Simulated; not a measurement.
**SrMg2Sb2: levels and charges under dearer methods**

A database entry relaxed whole under PBEsol at zero pressure (P-3m1, No. 164):

```
CELL_PARAMETERS angstrom
4.69620 0.00000 0.00000
-2.34810 4.06703 0.00000
0.00000 0.00000 7.74665
ATOMIC_POSITIONS crystal
Sr 0.00000 0.00000 0.00000
Mg 0.33333 0.66667 0.62837
Mg 0.66667 0.33333 0.37163
Sb 0.33333 0.66667 0.25398
Sb 0.66667 0.33333 0.74602
```

Its volume is 29.59 Å³ an atom, -1.2 % against the entry's 29.96, a cell as deposited in COD (1977).

Single points on this cell with plane-wave PAW DFT (hybrids 420 eV; fermi-dirac occupations of width 0.020 eV; no moments): HSE06 on a 6×6×4 Γ-centred mesh; PBE0 on a 6×6×4 Γ-centred mesh. A PBEsol run on the same cell placed the band edges, to judge whether these meshes hold them.

Q: How do gap, pressure and charges move from level to level?

A: The runs give:

```tsv
level	gap (eV), or kind	pressure (GPa)	Bader charge of Sr (e)	Bader charge of Mg (e)	Bader charge of Sb (e)
HSE06	1.44	0.9	+1.42	+1.53	-2.24
PBE0	2.05	0.9	+1.42	+1.54	-2.25
```

PBE0 keeps its exact exchange at long range, where HSE06 screens it, and its gap is wider by 0.61 eV on their common mesh. Under PBEsol spin-orbit coupling moves the gap by -0.20 eV, which both lack.

Caveats: the relaxation kept the start's symmetry; HSE06 is read on its mesh and at the zone's corners, PBE0 on its mesh alone; hybrid pressures are good to a few tenths of a GPa; pressure is positive in compression.

Cost: 5 timed runs behind this (inputs of 5 atoms) needed 19 s to 9.3 min of wall time each (median 2 min), on 2 threads of Intel Xeon Platinum 8259CL (Skylake/Cascade Lake). Launch command: `dft run input.yaml --threads 2 --pin off --max-ram 5632MiB --backend cpu --events-out ev --progress --plain --runs-dir out`. The hosts were shared, so the times are rough. The program was a development build.
